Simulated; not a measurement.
Clean, relaxed (111) surface of HfN, space group Fm-3m (No. 225) (top face towards +c; atoms held fixed, by place in the list: 1, 2, 3):

```
CELL_PARAMETERS angstrom
3.18308 0.00000 0.00000
-1.59154 2.75663 0.00000
0.00000 0.00000 24.79692
ATOMIC_POSITIONS crystal
N 0.33333 0.66667 0.34278
Hf 0.66667 0.33333 0.39519
N 0.00000 0.00000 0.44759
Hf 0.33333 0.66667 0.50060
N 0.66667 0.33333 0.54856
Hf 0.00000 0.00000 0.61445
N 0.33333 0.66667 0.64628
```

Level of theory: DFT PBEsol, scalar-relativistic, plane waves, PAW. Cutoff 420 eV; k points 9×9×1 on the computed 7-atom cell (Γ-centred); Gaussian smearing, width 0.10 eV; no spin polarisation. A dipole correction removes the field between periodic images along c.

The adsorption energy is E(slab + adsorbate) − E(slab) − E(free adsorbate, spin-polarised where open-shell). With the adsorbate the cell is lengthened along c to keep the vacuum.

Q: H (atom) is put on the top face (one adsorbate per 8.8 Å²) at each of these sites and relaxed. Order them from strongest to weakest binding.
A. hollow (N-Hf) at (0.67, 0.33)
B. bridge (N-N) at (0.83, 0.67)
C. top (N) at (0.33, 0.67)

A: C (-3.03 eV), B (-0.82 eV), A (-0.49 eV).

Each end is the local minimum or symmetric point that its start leads to. The slab is only 7.8 Å thick, so the energies aren't converged with thickness.

For at least one of the starts the bottom face's work function also shifts by over 0.1 eV: the slab is too thin to screen the adsorbate, so the work functions aren't converged with thickness.

Spin polarisation was left out, and a magnetic state may lie lower.

Wall-clock times, where recorded: PBEsol cell relaxation (2 atoms), 10 s on 2 threads; PBEsol single point, 27 s on one thread; PBEsol relaxation (4 runs, 7 to 8 atoms), 36 s to 3.6 min each on 2 threads. They ran on various Arm Neoverse and Intel Xeon processors (where recorded). Each time covers all that its run computed. Some hosts were shared with other jobs. The program was a development build.
